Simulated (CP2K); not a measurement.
# W (Pbcm) in CP2K: notebook

The runs below take W through band structure, with PBEsol, LDA.

Program: CP2K 2026.2. These are calculated values, not measurements. Logs are shortened: lines on timing, memory, paths and dates and some standing lists are left out, and cuts for length are marked.

## (1) Starting point

Symmetry: Pbcm, No. 57, orthorhombic system. The conventional cell has a = 2.810 Å, b = 4.864 Å, c = 4.924 Å, α = 90.00°, β = 90.00°, γ = 90.00°. Around W (site symmetry m) lie 12 W at 2.70 to 3.06 Å.

This isn't the form of W at room conditions, which is bcc.

## (2) Band structure, PBEsol

File w_bands.inp:

```
&GLOBAL
  PROJECT w_bands
  RUN_TYPE ENERGY_FORCE
  PRINT_LEVEL LOW
&END GLOBAL
&FORCE_EVAL
  METHOD QS
  STRESS_TENSOR ANALYTICAL
  &DFT
    BASIS_SET_FILE_NAME BASIS_MOLOPT_UZH
    POTENTIAL_FILE_NAME POTENTIAL_UZH
    &MGRID
      CUTOFF 450
      REL_CUTOFF 60
      NGRIDS 4
    &END MGRID
    &QS
      METHOD GPW
      EPS_DEFAULT 1.0E-10
    &END QS
    &KPOINTS
      SCHEME MONKHORST-PACK 9 6 6
      GAMMA_CENTERED T
      SYMMETRY T
      SYMMETRY_BACKEND SPGLIB
    &END KPOINTS
    &SCF
      SCF_GUESS ATOMIC
      EPS_SCF 1.0E-6
      MAX_SCF 100
      ADDED_MOS 26
      CHOLESKY OFF
      EPS_EIGVAL 1.0E-7
      &DIAGONALIZATION ON
        ALGORITHM STANDARD
      &END DIAGONALIZATION
      &MIXING ON
        METHOD BROYDEN_MIXING
        ALPHA 0.4
        BETA 1.5
        NBUFFER 8
      &END MIXING
      &SMEAR ON
        METHOD FERMI_DIRAC
        ELECTRONIC_TEMPERATURE [K] 300.557
      &END SMEAR
    &END SCF
    &XC
      &XC_FUNCTIONAL
        &GGA_X_PBE_SOL
        &END GGA_X_PBE_SOL
        &GGA_C_PBE_SOL
        &END GGA_C_PBE_SOL
      &END XC_FUNCTIONAL
    &END XC
    &PRINT
      &KPOINTS ON
      &END KPOINTS
      &MULLIKEN ON
      &END MULLIKEN
      &MO ON
        ENERGIES T
        OCCUPATION_NUMBERS T
        &EACH
          QS_SCF 0
        &END EACH
        ADD_LAST NUMERIC
      &END MO
      &BAND_STRUCTURE
        FILE_NAME bands.bs
        ADDED_MOS 2
        &KPOINT_SET
          UNITS B_VECTOR
          NPOINTS 8
          SPECIAL_POINT GAMMA 0.00000000 0.00000000 0.00000000
          SPECIAL_POINT X 0.50000000 0.00000000 0.00000000
          SPECIAL_POINT S 0.50000000 0.50000000 0.00000000
          SPECIAL_POINT Y 0.00000000 0.50000000 0.00000000
          SPECIAL_POINT GAMMA 0.00000000 0.00000000 0.00000000
          SPECIAL_POINT Z 0.00000000 0.00000000 0.50000000
          SPECIAL_POINT U 0.50000000 0.00000000 0.50000000
          SPECIAL_POINT R 0.50000000 0.50000000 0.50000000
          SPECIAL_POINT T 0.00000000 0.50000000 0.50000000
          SPECIAL_POINT Z 0.00000000 0.00000000 0.50000000
        &END KPOINT_SET
        &KPOINT_SET
          UNITS B_VECTOR
          NPOINTS 8
          SPECIAL_POINT Y 0.00000000 0.50000000 0.00000000
          SPECIAL_POINT T 0.00000000 0.50000000 0.50000000
        &END KPOINT_SET
        &KPOINT_SET
          UNITS B_VECTOR
          NPOINTS 8
          SPECIAL_POINT U 0.50000000 0.00000000 0.50000000
          SPECIAL_POINT X 0.50000000 0.00000000 0.00000000
        &END KPOINT_SET
        &KPOINT_SET
          UNITS B_VECTOR
          NPOINTS 8
          SPECIAL_POINT S 0.50000000 0.50000000 0.00000000
          SPECIAL_POINT R 0.50000000 0.50000000 0.50000000
        &END KPOINT_SET
      &END BAND_STRUCTURE
    &END PRINT
  &END DFT
  &SUBSYS
    &CELL
      ABC 2.8096620000 4.8638700000 4.9236950000
      ALPHA_BETA_GAMMA 90.0000000000 90.0000000000 90.0000000000
      PERIODIC XYZ
    &END CELL
    &COORD
      SCALED
      W   0.7931720000 0.9368430000 0.7500000000
      W   0.2068280000 0.4368430000 0.7500000000
      W   0.2068280000 0.0631570000 0.2500000000
      W   0.7931720000 0.5631570000 0.2500000000
    &END COORD
    &KIND W
      BASIS_SET TZVP-MOLOPT-PBE-GTH-q14
      POTENTIAL GTH-PBE-q14
    &END KIND
    &PRINT
      &ATOMIC_COORDINATES ON
      &END ATOMIC_COORDINATES
      &CELL ON
      &END CELL
      &SYMMETRY ON
      &END SYMMETRY
    &END PRINT
  &END SUBSYS
  &PRINT
    &FORCES ON
    &END FORCES
    &STRESS_TENSOR ON
    &END STRESS_TENSOR
  &END PRINT
&END FORCE_EVAL
```

Potentials or basis: POTENTIAL_UZH W GTH-PBE-q14; TZVP-MOLOPT-PBE-GTH basis.

Run with:

```
$ OMP_NUM_THREADS=1 mpirun -n 3 cp2k.psmp -i w_bands.inp -o w_bands.out
```

w_bands.out:

```text

 CP2K| version string:                                       CP2K version 2026.2
 CP2K| Input file name                                               w_bands.inp

 GLOBAL| Force Environment number                                              1
 GLOBAL| Basis set file name                                    BASIS_MOLOPT_UZH
 GLOBAL| Potential file name                                       POTENTIAL_UZH
 GLOBAL| MM Potential file name                                     MM_POTENTIAL
 GLOBAL| Coordinate file name                                      __STD_INPUT__
 GLOBAL| Method name                                                        CP2K
 GLOBAL| Project name                                                    w_bands
 GLOBAL| Run type                                                   ENERGY_FORCE
 GLOBAL| FFT library                                                       FFTW3
 GLOBAL| Diagonalization library                                       ScaLAPACK
 GLOBAL| Cholesky decomposition library                                ScaLAPACK
 GLOBAL| DGEMM library                                                      BLAS
 GLOBAL| Direct generalized diagonalization requested                          F
 GLOBAL| Matrix multiplication library                                 ScaLAPACK
 GLOBAL| Global print level                                                  LOW
 GLOBAL| Total number of message passing processes                             3
 GLOBAL| Number of threads for this process                                    1
 GLOBAL| CPU model name                          AMD EPYC 7R43 64-Core Processor

 CELL| Volume [angstrom^3]:                                            67.286382
 CELL| Vector a [angstrom]:       2.810     0.000     0.000   |a| =     2.809662
 CELL| Vector b [angstrom]:       0.000     4.864     0.000   |b| =     4.863870
 CELL| Vector c [angstrom]:       0.000     0.000     4.924   |c| =     4.923695
 CELL| Angle (b,c), alpha [degree]:                                    90.000000
 CELL| Angle (a,c), beta  [degree]:                                    90.000000
 CELL| Angle (a,b), gamma [degree]:                                    90.000000
 CELL| Numerically orthorhombic:                                             YES
 CELL| Periodicity                                                           XYZ

 CELL_REF| Volume [angstrom^3]:                                        67.286382
 CELL_REF| Vector a [angstrom     2.810     0.000     0.000   |a| =     2.809662
 CELL_REF| Vector b [angstrom     0.000     4.864     0.000   |b| =     4.863870
 CELL_REF| Vector c [angstrom     0.000     0.000     4.924   |c| =     4.923695
 CELL_REF| Angle (b,c), alpha [degree]:                                90.000000
 CELL_REF| Angle (a,c), beta  [degree]:                                90.000000
 CELL_REF| Angle (a,b), gamma [degree]:                                90.000000
 CELL_REF| Numerically orthorhombic:                                         YES
 CELL_REF| Periodicity                                                       XYZ

 GENERATE|  Preliminary Number of Bonds generated:                             0
 GENERATE|  Achieved consistency in connectivity generation.

 *******************************************************************************
 *******************************************************************************
 **            Copyright (C) by CP2K developers group (2000-2026)             **
 *******************************************************************************

 TOTAL NUMBERS AND MAXIMUM NUMBERS

  Total number of            - Atomic kinds:                                   1
                             - Atoms:                                          4
                             - Shell sets:                                     4
                             - Shells:                                        44
                             - Primitive Cartesian functions:                 24
                             - Cartesian basis functions:                    164
                             - Spherical basis functions:                    140

  Maximum angular momentum of- Orbital basis functions:                        3
                             - Local part of the GTH pseudopotential:          2
                             - Non-local part of the GTH pseudopotential:      4

 MODULE QUICKSTEP: ATOMIC COORDINATES IN ANGSTROM

   Atom Kind Element         X             Y             Z       Z(eff)     Mass
[... 99 lines left out ...]

 SCF WAVEFUNCTION OPTIMIZATION

  Step     Update method      Time    Convergence         Total energy    Change
  ------------------------------------------------------------------------------
     1 NoMix/Diag. 0.40E+00    7.9     1.68907235      -274.0161558472 -2.74E+02
     2 Broy./Diag. 0.40E+00    6.4     0.07556811      -274.9179244907 -9.02E-01
[... 19 lines left out ...]
  Self energy of the core charge distribution:               -409.31129761351008
  Core Hamiltonian energy:                                     88.23689751115894
  Hartree energy:                                              79.24121469097130
  Exchange-correlation energy:                                -30.39758644789742
  Electronic entropic energy:                                  -0.00027793526295
  Fermi energy:                                                 0.53810542098825

  Total energy:                                              -272.23104978915649
  Total energy (extrapolated to T->0):                       -272.23091082152501

 MO| EIGENVALUES AND OCCUPATION NUMBERS FOR K POINT 1
 MO|
 MO|  Index      Eigenvalue [a.u.]        Eigenvalue [eV]             Occupation
 MO|      1              -2.157597             -58.711199               2.000000
 MO|      2              -2.156823             -58.690150               2.000000
 MO|      3              -2.156524             -58.682015               2.000000
 MO|      4              -2.156003             -58.667832               2.000000
 MO|      5              -0.878413             -23.902845               2.000000
 MO|      6              -0.876628             -23.854253               2.000000
[... 831 lines left out ...]
 MO|     53               1.223493              33.292925               0.000000
 MO|     54               1.223493              33.292934               0.000000
 MO| Sum:                                                              55.963506
 MO| E(Fermi):            0.538105 a.u.         14.642593 eV

 [... the levels of further k-points ...]

 !-----------------------------------------------------------------------------!
                     Mulliken Population Analysis

 #  Atom  Element  Kind  Atomic population                           Net charge
       1     W        1         13.999993                              0.000007
       2     W        1         13.999993                              0.000007
       3     W        1         14.000009                             -0.000009
       4     W        1         14.000005                             -0.000005
 # Total charge                             56.000000                  0.000000

 !-----------------------------------------------------------------------------!

 KPOINTS| Band Structure Calculation
 KPOINTS| Number of k-point sets                                               4
 KPOINTS| Number of added MOs/bands                                            2
 KPOINTS| Number of k-points in set    1                                      73
 KPOINTS| In units of b-vector [2pi/Bohr]
 KPOINTS| Special point     1       GAMMA     0.000000     0.000000     0.000000
 KPOINTS| Special point     2           X     0.500000     0.000000     0.000000
 KPOINTS| Special point     3           S     0.500000     0.500000     0.000000
 KPOINTS| Special point     4           Y     0.000000     0.500000     0.000000
 KPOINTS| Special point     5       GAMMA     0.000000     0.000000     0.000000
 KPOINTS| Special point     6           Z     0.000000     0.000000     0.500000
 KPOINTS| Special point     7           U     0.500000     0.000000     0.500000
 KPOINTS| Special point     8           R     0.500000     0.500000     0.500000
 KPOINTS| Special point     9           T     0.000000     0.500000     0.500000
 KPOINTS| Special point    10           Z     0.000000     0.000000     0.500000
 KPOINTS| Number of k-points in set    2                                       9
 KPOINTS| In units of b-vector [2pi/Bohr]
 KPOINTS| Special point     1           Y     0.000000     0.500000     0.000000
 KPOINTS| Special point     2           T     0.000000     0.500000     0.500000
 KPOINTS| Number of k-points in set    3                                       9
 KPOINTS| In units of b-vector [2pi/Bohr]
 KPOINTS| Special point     1           U     0.500000     0.000000     0.500000
 KPOINTS| Special point     2           X     0.500000     0.000000     0.000000
 KPOINTS| Number of k-points in set    4                                       9
 KPOINTS| In units of b-vector [2pi/Bohr]
 KPOINTS| Special point     1           S     0.500000     0.500000     0.000000
 KPOINTS| Special point     2           R     0.500000     0.500000     0.500000

 ENERGY| Total FORCE_EVAL ( QS ) energy [hartree]           -272.231050160660288

 FORCES| Atomic forces [hartree/bohr]
 FORCES|   Atom     x               y               z               |f|
 FORCES|      1 -9.02901626E-04  1.58235398E-03 -8.69981130E-11   1.82183300E-03
 FORCES|      2  9.02898829E-04  1.58236118E-03 -1.45730025E-10   1.82183786E-03
 FORCES|      3  9.02902000E-04 -1.58235452E-03 -9.02488395E-11   1.82183365E-03
 FORCES|      4 -9.02899210E-04 -1.58236065E-03 -1.30567444E-10   1.82183759E-03
 FORCES| Sum    -7.24592608E-12 -5.09185402E-12 -4.53544422E-10
 FORCES| Total atomic force                                       4.53630878E-10

 STRESS| Analytical stress tensor [bar]
 STRESS|                        x                   y                   z
 STRESS|      x       -1.04433632399E+05   1.72199883084E-02  -1.45234002167E-05
 STRESS|      y        1.72199883084E-02  -1.12706460002E+05   1.67599715286E-06
 STRESS|      z       -1.45234002167E-05   1.67599715286E-06  -1.09556650576E+05
 STRESS| 1/3 Trace                                            -1.08898914325E+05
 STRESS| Determinant                                          -1.28951957572E+15

 STRESS| Eigenvectors and eigenvalues of the analytical stress tensor [bar]
 STRESS|                        1                   2                   3
 STRESS| Eigenvalues  -1.12706460002E+05  -1.09556650576E+05  -1.04433632399E+05
 STRESS|      x          -0.000002081512      0.000000002835      0.999999999998
 STRESS|      y           0.999999999998      0.000000000532      0.000002081512
 STRESS|      z          -0.000000000532      1.000000000000     -0.000000002835
```

Run time: 1.8 min. Hardware: 3 MPI ranks of AMD EPYC 7R43 (Zen 3), shared host.

What came out:

```yaml
Free_energy: -7407.7836 eV
Pressure: -10.9 GPa
Largest_force: 0.094 eV/Å
Band_gap_on_the_k_mesh: none (metal or under the smearing width)
```

Forces in eV/Å, atoms in the order of the input:
```
W   -0.046  0.081  0.000
W    0.046  0.081  0.000
W    0.046 -0.081  0.000
W   -0.046 -0.081  0.000
```

Levels at the corners of the path, in eV from the Fermi level:
```
point  band 24  band 25  band 26  band 27  band 28  band 29  band 30  band 31  band 32  band 33
    Γ    -0.59    -0.44    -0.37    -0.37    -0.33    -0.32    -0.16     0.55     1.58     2.47
    X    -2.31    -1.85    -1.77    -1.29    -1.08     0.09     0.18     0.51     2.92     3.10
    S    -1.63    -1.53    -1.53    -0.22    -0.22    -0.17    -0.17     4.24     4.24     5.02
    Y    -2.01    -1.48    -1.48     0.30     0.30     0.37     0.37     0.84     0.84     1.99
    Γ    -0.59    -0.44    -0.37    -0.37    -0.33    -0.32    -0.16     0.55     1.58     2.47
    Z    -2.14    -0.81    -0.81    -0.13    -0.13     0.64     0.64     1.79     1.79     3.24
    U    -2.38    -1.79    -1.79    -1.04    -1.04     0.67     0.67     1.10     1.10     3.94
    R    -3.36     0.65     0.65     0.65     0.65     2.12     2.12     2.12     2.12     4.82
    T    -2.85    -1.19    -1.19    -1.19    -1.19     1.67     1.67     1.67     1.67     2.68
    Z    -2.14    -0.81    -0.81    -0.13    -0.13     0.64     0.64     1.79     1.79     3.24
    Y    -2.01    -1.48    -1.48     0.30     0.30     0.37     0.37     0.84     0.84     1.99
    T    -2.85    -1.19    -1.19    -1.19    -1.19     1.67     1.67     1.67     1.67     2.68
    U    -2.38    -1.79    -1.79    -1.04    -1.04     0.67     0.67     1.10     1.10     3.94
    X    -2.31    -1.85    -1.77    -1.29    -1.08     0.09     0.18     0.51     2.92     3.10
    S    -1.63    -1.53    -1.53    -0.22    -0.22    -0.17    -0.17     4.24     4.24     5.02
    R    -3.36     0.65     0.65     0.65     0.65     2.12     2.12     2.12     2.12     4.82
```

Caveat: the potentials were made for another functional, which shifts forces and pressure; spin-orbit coupling is left out, which moves the levels of the heavy elements; the basis of atomic orbitals isn't converged, which shifts pressures, moduli and gaps.

## (3) Band structure, LDA

w_bands.inp: that of step 2 with these lines changed.

```diff
@@ -10,3 +10,3 @@
     BASIS_SET_FILE_NAME BASIS_MOLOPT_UZH
-    POTENTIAL_FILE_NAME POTENTIAL_UZH
+    POTENTIAL_FILE_NAME GTH_POTENTIALS
     &MGRID
@@ -44,3 +44,3 @@
         METHOD FERMI_DIRAC
-        ELECTRONIC_TEMPERATURE [K] 300.557
+        ELECTRONIC_TEMPERATURE [K] 580.226
       &END SMEAR
@@ -49,6 +49,6 @@
       &XC_FUNCTIONAL
-        &GGA_X_PBE_SOL
-        &END GGA_X_PBE_SOL
-        &GGA_C_PBE_SOL
-        &END GGA_C_PBE_SOL
+        &LDA_X
+        &END LDA_X
+        &LDA_C_PW
+        &END LDA_C_PW
       &END XC_FUNCTIONAL
@@ -73,3 +73,3 @@
           UNITS B_VECTOR
-          NPOINTS 8
+          NPOINTS 10
           SPECIAL_POINT GAMMA 0.00000000 0.00000000 0.00000000
@@ -87,3 +87,3 @@
           UNITS B_VECTOR
-          NPOINTS 8
+          NPOINTS 10
           SPECIAL_POINT Y 0.00000000 0.50000000 0.00000000
@@ -93,3 +93,3 @@
           UNITS B_VECTOR
-          NPOINTS 8
+          NPOINTS 10
           SPECIAL_POINT U 0.50000000 0.00000000 0.50000000
@@ -99,3 +99,3 @@
           UNITS B_VECTOR
-          NPOINTS 8
+          NPOINTS 10
           SPECIAL_POINT S 0.50000000 0.50000000 0.00000000
@@ -108,4 +108,5 @@
     &CELL
-      ABC 2.8096620000 4.8638700000 4.9236950000
-      ALPHA_BETA_GAMMA 90.0000000000 90.0000000000 90.0000000000
+      A 2.8096620000 0.0000000000 0.0000000000
+      B 0.0000000000 4.8638700000 0.0000000000
+      C 0.0000000000 0.0000000000 4.9236950000
       PERIODIC XYZ
@@ -113,7 +114,6 @@
     &COORD
-      SCALED
-      W   0.7931720000 0.9368430000 0.7500000000
-      W   0.2068280000 0.4368430000 0.7500000000
-      W   0.2068280000 0.0631570000 0.2500000000
-      W   0.7931720000 0.5631570000 0.2500000000
+      W   2.2285452279 4.5566825624 3.6927712500
+      W   0.5811167721 2.1247475624 3.6927712500
+      W   0.5811167721 0.3071874376 1.2309237500
+      W   2.2285452279 2.7391224376 1.2309237500
     &END COORD
@@ -121,3 +121,3 @@
       BASIS_SET TZVP-MOLOPT-PBE-GTH-q14
-      POTENTIAL GTH-PBE-q14
+      POTENTIAL GTH-PADE-q14
     &END KIND
@@ -128,4 +128,2 @@
       &END CELL
-      &SYMMETRY ON
-      &END SYMMETRY
     &END PRINT
```

Potentials or basis: GTH_POTENTIALS W GTH-PADE-q14; TZVP-MOLOPT-PBE-GTH basis.

Run with:

```
$ OMP_NUM_THREADS=1 mpirun -n 3 cp2k.psmp -i w_bands.inp -o w_bands.out
```

Run time: 2.1 min. Hardware: 3 MPI ranks of AMD EPYC 7R43 (Zen 3), shared host.

The run converged. Its results:

```
Free energy            : -7463.7595 eV
Pressure               : -61.3 GPa
Largest force          : 2.804 eV/Å
Band gap on the k mesh : none (metal or under the smearing width)
```

Forces in eV/Å, atoms in the order of the input:
```
W   -2.703 -0.748  0.000
W    2.703 -0.748  0.000
W    2.702  0.748  0.000
W   -2.702  0.748  0.000
```

Stress tensor (GPa, compression positive):
```
-44.66   0.00   0.00
  0.00 -53.75   0.00
  0.00   0.00 -85.47
```

Levels at the corners of the path, in eV from the Fermi level:
```tsv
point	band 25	band 26	band 27	band 28	band 29	band 30	band 31	band 32
Γ	-0.51	-0.46	-0.44	-0.40	-0.04	0.08	0.35	1.37
X	-1.62	-1.60	-1.07	-0.83	0.29	0.37	0.52	2.78
S	-1.31	-1.31	-0.38	-0.38	-0.01	-0.01	3.98	3.98
Y	-1.57	-1.57	0.21	0.21	0.24	0.24	0.80	0.80
Γ	-0.51	-0.46	-0.44	-0.40	-0.04	0.08	0.35	1.37
Z	-1.01	-1.01	-0.36	-0.36	0.70	0.70	1.71	1.71
U	-1.59	-1.59	-0.77	-0.77	0.62	0.62	0.97	0.97
R	0.82	0.82	0.82	0.82	2.11	2.11	2.11	2.11
T	-0.94	-0.94	-0.94	-0.94	1.61	1.61	1.61	1.61
Z	-1.01	-1.01	-0.36	-0.36	0.70	0.70	1.71	1.71
Y	-1.57	-1.57	0.21	0.21	0.24	0.24	0.80	0.80
T	-0.94	-0.94	-0.94	-0.94	1.61	1.61	1.61	1.61
U	-1.59	-1.59	-0.77	-0.77	0.62	0.62	0.97	0.97
X	-1.62	-1.60	-1.07	-0.83	0.29	0.37	0.52	2.78
S	-1.31	-1.31	-0.38	-0.38	-0.01	-0.01	3.98	3.98
R	0.82	0.82	0.82	0.82	2.11	2.11	2.11	2.11
```

Caveat: the pressure on the cell as given is tens of GPa; spin-orbit coupling is left out, which moves the levels of the heavy elements; the basis of atomic orbitals isn't converged, which shifts pressures, moduli and gaps; forces of over 1 eV/Å show positions far from the minimum, so gaps and moduli don't describe the material at rest.
